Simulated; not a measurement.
What strain does to MgF2 (P4_2/mnm)

A 6-atom cell of MgF2 started from a crystallographic database, relaxed with r2SCAN. The symmetry is P4_2/mnm (No. 136, tetragonal); a = 4.622 Å, c = 3.046 Å in the conventional setting, 10.85 Å³ an atom. Around Mg lie 6 F at 1.98–1.99 Å; around F lie 3 Mg at 1.98–1.99 Å.

The axes x, y and z are those of this cell:
```xyz
6
Lattice="4.6220 0.0000 0.0000 0.0000 4.6220 0.0000 0.0000 0.0000 3.0461" Properties=species:S:1:pos:R:3 pbc="T T T"
Mg    0.0000    0.0000    0.0000
Mg    2.3110    2.3110    1.5231
F     1.4002    1.4002    0.0000
F     0.9108    3.7113    1.5231
F     3.2218    3.2218    0.0000
F     3.7113    0.9108    1.5231
```

Unstrained: With PBE the gap is 7.159 eV and direct, at Γ. r2SCAN gives a direct gap of 8.071 eV at Γ. The HSE06 gap is direct at Γ: 9.471 eV. Meshes: PBE 6×6×8, r2SCAN 6×6×8, HSE06 4×4×6. Strains are changes of length per length, and xy shears are angles. After each strain the atoms were relaxed again with r2SCAN within the symmetry that the strain leaves, so tilts or polar shifts that break it weren't tested; points keep the names that they have in the unstrained zone. (Simulation; spin polarisation is off.)

Changes of the least gap in eV (an overlap counts as a negative gap):
```
                                      strain  volume change (%)  space group     PBE  r2SCAN   HSE06  energy rise, r2SCAN (meV/atom)
           isotropic +4.46 % on every length              +14.0     P4_2/mnm  -0.844  -0.865  -0.897                            55.0
xy shear, engineering strain (angle) +1.88 %                0.0         Cmmm  -0.001  -0.001  +0.000                             1.2
          biaxial +4.74 % in x and y, z held               +9.7     P4_2/mnm  -0.540  -0.550  -0.572                            31.4
```

Isotropic +4.46 % on every length. HSE06: the gap goes from 9.471 to 8.574 eV (-0.897 eV). Stress change with r2SCAN, compression positive: xx -9.67, yy -9.67, zz -11.55 GPa. For HSE06, dE_g/d ln V = -6.9 eV over this step.

Xy shear, engineering strain (angle) +1.88 %. HSE06: the gap goes from 9.471 to 9.471 eV (0.000 eV). Stress change with r2SCAN, compression positive: xx +0.06, yy +0.06, zz +0.04, xy -1.91 GPa.

Biaxial +4.74 % in x and y, z held. HSE06: the gap goes from 9.471 to 8.899 eV (-0.572 eV). Stress change with r2SCAN, compression positive: xx -8.60, yy -8.60, zz -4.65 GPa.

The meshes of the hybrids are coarse, so their gaps aren't converged to the digits shown.

Wall times with 6 atoms in the input: PBE single point (4 runs), 3.3 to 4.2 s each; r2SCAN single point (4 runs), 6.8 to 11 s each; HSE06 single point (4 runs), 54 to 76 s each. They ran on 4 threads of Arm Neoverse N1. Launch command: `dft run input.yaml --threads 4 --pin off --max-ram 4608MiB --backend cpu --events-out ev --progress --plain --runs-dir out`. The times give a sense of scale, and aren't a controlled comparison. The hosts were shared, so the times are rough. The program was a development build.
